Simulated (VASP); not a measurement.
Wanted: the native input for a VASP 6.6.1 run.

```
Task                   : band structure
Functional             : PBE
Dispersion             : D3(BJ)
Potentials or basis    : VASP PAW PBE potentials, release 64 (Se, V_sv)
Cutoff                 : 520 eV
k mesh                 : 12 × 12 × 1
Occupations            : gaussian, width 0.03 eV
Spin                   : collinear spin, ferromagnetic start
Starting moments       : [0.0, 0.0, 0.0, 0.0, 2.0, 2.0] μB
Dipole correction      : yes
Further INCAR settings : ALGO = Normal; EDIFF = 1e-06; NBANDS = 38; AMIX = 0.2; BMIX = 0.0001
```

The structure of VSe2 lies in POSCAR:

```
VSe2                                    
1.0
    3.2943667993      0.0000000000      0.0000000000
   -1.6471833996      2.8530053379      0.0000000000
    0.0000000000      0.0000000000     27.2010000000
  Se              V             
     4     2
Direct
     0.6666666699999979    0.3333333300000021    0.3316634047192483
     0.3333333300000021    0.6666666699999979    0.4479048444607613
     0.6666666699999979    0.3333333300000021    0.5520951555392387
     0.3333333300000021    0.6666666699999979    0.6683365952807517
     1.0000000000000000    1.0000000000000000    0.3902275568126667
     1.0000000000000000    0.0000000000000000    0.6097724431873333
```

The input as run:

INCAR

```
SYSTEM = VSe2
ALGO = Normal
AMIX = 0.2
AMIX_MAG = 0.8
BMIX = 1E-4
BMIX_MAG = 1E-4
DIPOL = 0.5 0.5 0.500
EDIFF = 1E-6
ENCUT = 520
GGA = PE
IDIPOL = 3
ISIF = 2
ISMEAR = 0
ISPIN = 2
IVDW = 12
KPAR = 4
LASPH = .TRUE.
LCHARG = .FALSE.
LDIPOL = .TRUE.
LMAXMIX = 4
LORBIT = 11
LREAL = .FALSE.
LVACPOTAV = .TRUE.
LVHAR = .TRUE.
LWAVE = .FALSE.
MAGMOM = 0 0 0 0 2 2
NBANDS = 38
NELM = 150
PREC = Accurate
SIGMA = 0.03
```

KPOINTS

```
k-points
0
G
  12 12 1
  0 0 0
```

KPOINTS_OPT

```
explicit points
67
Reciprocal
 0.0000000000  0.0000000000  0.0000000000 1
 0.0357142900  0.0000000000  0.0000000000 1
 0.0714285700  0.0000000000  0.0000000000 1
 0.1071428600  0.0000000000  0.0000000000 1
 0.1428571400  0.0000000000  0.0000000000 1
 0.1785714300  0.0000000000  0.0000000000 1
 0.2142857100  0.0000000000  0.0000000000 1
 0.2500000000  0.0000000000  0.0000000000 1
 0.2857142900  0.0000000000  0.0000000000 1
 0.3214285700  0.0000000000  0.0000000000 1
 0.3571428600  0.0000000000  0.0000000000 1
 0.3928571400  0.0000000000  0.0000000000 1
 0.4285714300  0.0000000000  0.0000000000 1
 0.4642857100  0.0000000000  0.0000000000 1
 0.5000000000  0.0000000000  0.0000000000 1
 0.4791666700  0.0416666700  0.0000000000 1
 0.4583333300  0.0833333300  0.0000000000 1
 0.4375000000  0.1250000000  0.0000000000 1
 0.4166666700  0.1666666700  0.0000000000 1
 0.3958333300  0.2083333300  0.0000000000 1
 0.3750000000  0.2500000000  0.0000000000 1
 0.3541666700  0.2916666700  0.0000000000 1
 0.3333333300  0.3333333300  0.0000000000 1
 0.3137254900  0.3137254900  0.0000000000 1
 0.2941176500  0.2941176500  0.0000000000 1
 0.2745098000  0.2745098000  0.0000000000 1
 0.2549019600  0.2549019600  0.0000000000 1
 0.2352941200  0.2352941200  0.0000000000 1
 0.2156862700  0.2156862700  0.0000000000 1
 0.1960784300  0.1960784300  0.0000000000 1
 0.1764705900  0.1764705900  0.0000000000 1
 0.1568627500  0.1568627500  0.0000000000 1
 0.1372549000  0.1372549000  0.0000000000 1
 0.1176470600  0.1176470600  0.0000000000 1
 0.0980392200  0.0980392200  0.0000000000 1
 0.0784313700  0.0784313700  0.0000000000 1
 0.0588235300  0.0588235300  0.0000000000 1
 0.0392156900  0.0392156900  0.0000000000 1
 0.0196078400  0.0196078400  0.0000000000 1
 0.0000000000  0.0000000000  0.0000000000 1
 0.0000000000  0.0000000000  0.0000000000 1
 0.0064075800 -0.0032037900  0.0000000000 1
-0.0064075800  0.0032037900  0.0000000000 1
 0.0186887700 -0.0093443800  0.0000000000 1
-0.0186887700  0.0093443800  0.0000000000 1
 0.0000000000  0.0055491300  0.0000000000 1
-0.0000000000 -0.0055491300  0.0000000000 1
 0.0000000000  0.0161849500  0.0000000000 1
-0.0000000000 -0.0161849500  0.0000000000 1
 0.5000000000  0.0000000000  0.0000000000 1
 0.5064075800 -0.0032037900  0.0000000000 1
 0.4935924200  0.0032037900  0.0000000000 1
 0.5186887700 -0.0093443800  0.0000000000 1
 0.4813112300  0.0093443800  0.0000000000 1
 0.5000000000  0.0055491300  0.0000000000 1
 0.5000000000 -0.0055491300  0.0000000000 1
 0.5000000000  0.0161849500  0.0000000000 1
 0.5000000000 -0.0161849500  0.0000000000 1
 0.3333333300  0.3333333300  0.0000000000 1
 0.3397409100  0.3301295400  0.0000000000 1
 0.3269257500  0.3365371200  0.0000000000 1
 0.3520221000  0.3239889500  0.0000000000 1
 0.3146445600  0.3426777100  0.0000000000 1
 0.3333333300  0.3388824600  0.0000000000 1
 0.3333333300  0.3277842000  0.0000000000 1
 0.3333333300  0.3495182800  0.0000000000 1
 0.3333333300  0.3171483800  0.0000000000 1
```

Potentials or basis: VASP PAW PBE potentials, release 64 (Se, V_sv).

Run with:

```bash
$ cat potpaw_PBE.64/Se/POTCAR potpaw_PBE.64/V_sv/POTCAR > POTCAR
$ mpirun -np 4 vasp_std > vasp.out
```

It gave:

```json
{"Band gap along the path": "none (metal or under the smearing width)", "Net moment": "0.97 μB per cell", "Site moments": "Se -0.03; V +0.50 μB", "Valence electrons inside the program's atomic spheres": "Se 3.85, 3.87; V 11.52", "Dispersion energy per atom": "-0.395 eV", "Work function of the upper face": "4.99 eV", "Work function of the lower face": "4.99 eV"}
```

It took 9.1 min on 4 MPI ranks on AMD EPYC 7R13 Processor (Zen 3) (shared host), peak memory 0.68 GiB a rank.
